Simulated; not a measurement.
IrO2:

```
Ir O
1.0
     4.90337    0.00000    0.00000
     0.00000    4.90337    0.00000
     0.00000    0.00000    4.90337
Ir O
4 8
Direct
  0.00000 0.00000 0.00000
  0.00000 0.50000 0.50000
  0.50000 0.00000 0.50000
  0.50000 0.50000 0.00000
  0.34987 0.34987 0.34987
  0.65013 0.84987 0.15013
  0.15013 0.65013 0.84987
  0.84987 0.15013 0.65013
  0.65013 0.65013 0.65013
  0.34987 0.15013 0.84987
  0.84987 0.34987 0.15013
  0.15013 0.84987 0.34987
```

Measurements of this composition are mostly on another form, of space group No. 136.

Base run:

```yaml
Program: an electronic-structure code
Functional: PBEsol
Potentials_or_basis: built-in PAW
Cutoff: "420 eV (not typed: the program's choice for these potentials)"
k_mesh: 5 × 5 × 5
Occupations: fermi-dirac, width 0.05 eV
Spin: no spin polarisation
Hubbard_terms: Ir d U = 6 eV
```

Its results: band gap on the k mesh none (metal or under the smearing width); pressure -3.5 GPa; largest force 0.190 eV/Å.

**Question.** After a change of settings the same cell gave: band gap on the k mesh none (metal or under the smearing width); pressure -4.8 GPa; largest force 0.130 eV/Å. Which change was it?
A. functional from PBEsol to PBE; hubbard terms from Ir d U = 6 eV to none; hubbard projectors from ortho-atomic (the default) to none
B. hubbard terms from Ir d U = 6 eV to none; hubbard projectors from ortho-atomic (the default) to none
C. hubbard terms from Ir d U = 6 eV to Ir d U = 5 eV
D. hubbard terms from Ir d U = 6 eV to Ir d U = 2 eV

**Answer.** C.

Caveats: U without spin polarisation on a metal has little footing; the PAW data sets come from PBE, with cores solved anew for the run's functional, which leaves a small shift of forces and pressure.

Wall times with 12 atoms in the input: PBEsol single point, 1.9 s; PBE single point, 2.4 s; PBEsol+U single point (6 runs), 2.9 to 3.5 s each. They ran on 4 threads of Arm Neoverse V1. Launch command: `dft run input.yaml --threads 4 --pin off --max-ram 11264MiB --backend cpu --events-out ev --progress --plain --runs-dir out`. This isn't a like-for-like benchmark. The hosts were shared, and the program was a development build.
